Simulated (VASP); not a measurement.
Write the native input for VASP 6.6.1 that does the following.

* Task: band structure
* Functional: PBE
* Potentials or basis: VASP PAW PBE potentials, release 64 (In_d, As)
* Cutoff: 520 eV
* k mesh: 5 × 5 × 3
* Occupations: fermi-dirac, width 0.05 eV
* Spin: spin-orbit coupling, no magnetisation
* Further INCAR settings: ALGO = Fast; EDIFF = 1e-06; NBANDS = 50

The structure of InAs lies in POSCAR:

```
InAs
1.0
    4.3113997005      0.0000000000      0.0000000000
   -2.1556998503      3.7337816665      0.0000000000
    0.0000000000      0.0000000000      7.0887855800
In As
2 2
Direct
    0.3333333333      0.6666666667      0.0005881400
    0.6666666667      0.3333333333      0.5005881400
    0.3333333333      0.6666666667      0.3749118600
    0.6666666667      0.3333333333      0.8749118600
```

Measurements of this composition are mostly on another form, of space group No. 216.

The input as run:

INCAR

```
PREC = Accurate
ENCUT = 520
EDIFF = 1E-6
ISMEAR = -1
SIGMA = 0.05
LREAL = F
LASPH = T
NELM = 80
ALGO = Fast
ISIF = 2
LWAVE = F
LCHARG = F
MAGMOM = 0 0 0 0 0 0 0 0 0 0 0 0
LORBIT = 11
LSORBIT = T
GGA_COMPAT = F
GGA = PE
NBANDS = 50
```

KPOINTS

```
Automatic mesh
0
Gamma
  5 5 3
```

KPOINTS_OPT

```
path GMKGALHA,LM,KH
15
line-mode
reciprocal
 0.0000000000  0.0000000000  0.0000000000  G
 0.5000000000  0.0000000000  0.0000000000  M

 0.5000000000  0.0000000000  0.0000000000  M
 0.3333333333  0.3333333333  0.0000000000  K

 0.3333333333  0.3333333333  0.0000000000  K
 0.0000000000  0.0000000000  0.0000000000  G

 0.0000000000  0.0000000000  0.0000000000  G
 0.0000000000  0.0000000000  0.5000000000  A

 0.0000000000  0.0000000000  0.5000000000  A
 0.5000000000  0.0000000000  0.5000000000  L

 0.5000000000  0.0000000000  0.5000000000  L
 0.3333333333  0.3333333333  0.5000000000  H

 0.3333333333  0.3333333333  0.5000000000  H
 0.0000000000  0.0000000000  0.5000000000  A

 0.5000000000  0.0000000000  0.5000000000  L
 0.5000000000  0.0000000000  0.0000000000  M

 0.3333333333  0.3333333333  0.0000000000  K
 0.3333333333  0.3333333333  0.5000000000  H
```

Potentials or basis: VASP PAW PBE potentials, release 64 (In_d, As).

Run with:

```sh
$ cat potpaw_PBE.64/In_d/POTCAR potpaw_PBE.64/As/POTCAR > POTCAR
$ mpirun -np 1 vasp_ncl > vasp.out
```

It gave:

| Item | Value |
| --- | --- |
| Pressure | 2.2 GPa |
| Largest force | 0.019 eV/Å |
| Valence electrons inside the program's atomic spheres | In 11.44; As 2.80 |

Wall time 18 min on 1 thread of Intel(R) Xeon(R) Platinum 8488C (Sapphire Rapids), with other jobs on the host, peak memory 0.52 GiB.
